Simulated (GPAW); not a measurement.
Here is a GPAW 26.7.0 calculation.

Contents of run.py:

```python
from ase import Atoms
from ase.dft.bandgap import bandgap
from ase.io import write
from gpaw import GPAW, PW

atoms = Atoms(['Pt', 'Sn', 'Sn'],
              cell=[[0.0, 3.2125, 3.2125],
                    [3.2125, 0.0, 3.2125],
                    [3.2125, 3.2125, 0.0]],
              scaled_positions=[[0.0, 0.0, 0.0],
                                [0.75, 0.75, 0.75],
                                [0.25, 0.25, 0.25]],
              pbc=True)

calc = GPAW(mode=PW(600),
            xc={'name': 'vdW-DF2', 'backend': 'libvdwxc'},
            kpts={'size': (7, 7, 7), 'gamma': True},
            occupations={'name': 'fermi-dirac', 'width': 0.05},
            nbands=36,
            convergence={'density': 1e-05, 'energy': 1e-05},
            maxiter=150,
            txt='gpaw.txt')
atoms.calc = calc
energy = atoms.get_potential_energy()
forces = atoms.get_forces()
calc.write('gs.gpw')
write('result.traj', atoms)
print(f'Energy: {energy:.6f} eV')
print('Forces (eV/A):')
print(forces.round(4))
print('Fermi level:', round(calc.get_fermi_level(), 4), 'eV')
print(f'Gap: {bandgap(calc)[0]:.4f} eV, direct: {bandgap(calc, direct=True)[0]:.4f} eV')
```

Potentials or basis: GPAW PAW data sets (gpaw-data 1.2.1), pw.

Run with:

```console
$ OMP_NUM_THREADS=1 python run.py
```

Question: What does it give for the band gap on the k mesh?

Answer: None (metal or under the smearing width).

Caveat: the PAW data sets were made with another functional, which shifts forces and pressure a little. The run has no spin-orbit coupling, so splittings on Pt are missing.

Run time: the vdW-DF2 single point behind this (3 atoms in its input) took 21 s of wall time on one thread of AMD EPYC 9R45 (Zen 5). The host was shared with other jobs, which can slow a run.
